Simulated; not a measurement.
# Notes on NbIr$_{3}$

```
Nb Ir
1.0
     3.84630    0.00000    0.00000
     0.00000    3.84630    0.00000
     0.00000    0.00000    7.69259
Nb Ir
2 6
Direct
  0.00000 0.00000 0.00000
  0.00000 0.00000 0.50000
  0.00000 0.50000 0.25000
  0.00000 0.50000 0.75000
  0.50000 0.00000 0.25000
  0.50000 0.00000 0.75000
  0.50000 0.50000 0.00000
  0.50000 0.50000 0.50000
```

Single point with r2SCAN, collinear spin. Cutoff 500 eV, PAW datasets, 6×6×3 Γ-centred k mesh, tetrahedron filling.

The state carries no moments; the state need not be the lowest.

**At the Fermi level.** It is a metal, with about 3 states/eV a cell as the mean within 0.25 eV of the Fermi level, mostly Ir d (76 %) and Nb d (15 %).
**Stress.** The pressure is 15.4 GPa (compression positive), so with the atoms held at these fractions the cell would first expand.
**Charges.** Bader charges in e: Nb +1.67, Ir -0.56. In the mean Nb gives up most and Ir takes most.
**Formation energy.** -0.64 eV an atom against the elements' usual phases (free molecules for gases, crystals otherwise, with no correction for O₂ or N₂), so it is bound against them; other compounds may still compete. Relaxing would lower it.

Origin: a database entry at a rescaled volume. Caveats: empty levels are not fully converged; the input typed no starting moments; atoms or cell far from equilibrium; forces and stress under tetrahedra may miss the slope of the energy.

Run time, from a saved density: 100 s on 1 thread of Arm Neoverse V2 (shared host), peak memory 1.2 GiB. The time holds forces, stress, Bader, DOS, bands, ELF.
